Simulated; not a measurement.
A run of the program is set up as follows.

Contents of input.yaml:

```yaml
crystal:
  lattice:
    - [3.12374757, 0.0, 0.0]
    - [0.0, 3.12374757, 0.0]
    - [0.0, 0.0, 3.12374757]
  atoms:
    - { symbol: Zn, position: [0.0, 0.0, 0.0] }
    - { symbol: Ti, position: [0.5, 0.5, 0.5] }
kpoints:
  mp_grid: { grid: [9, 9, 9] }
scf:
  occupations: { method: fermi_dirac, width: 0.05 }
hamiltonian:
  xc: lda
  pseudopotentials: { kind: all_electron, lapw: { basis_error: 0.001 } }
output:
  forces: true
  stress: true
relax:
  f_tol: 0.01
  max_steps: 60
  cell: { p_target: 10.0 }
```

Potentials or basis: all-electron LAPW, scalar-relativistic.

Run with:

```console
$ dft run input.yaml --threads 1 --pin off --max-ram 3072MiB --backend cpu --events-out ev --progress --plain --runs-dir out
```

**Question.** Predict the relaxed volume.

**Answer.** 13.50 Å³/atom.

**Question.** Estimate the space group after relaxing (to 0.05 Å).

**Answer.** Pm-3m (No. 221).

**Question.** Estimate the relaxed cell.

**Answer.** a = 3.000 Å, b = 3.000 Å, c = 3.000 Å, α = 90.00°, β = 90.00°, γ = 90.00°.

Final structure:
```
CELL_PARAMETERS angstrom
2.99989 0.00000 0.00000
0.00000 2.99989 0.00000
0.00000 0.00000 2.99989
ATOMIC_POSITIONS crystal
Zn 0.00000 0.00000 0.00000
Ti 0.50000 0.50000 0.50000
```

Cost: the LDA cell relaxation behind this (2 atoms in its input) took 25 s (wall time) on one thread of Arm Neoverse V1, with a peak memory of 0.3 GiB. The host was shared, so the time is rough. The program was a development build.
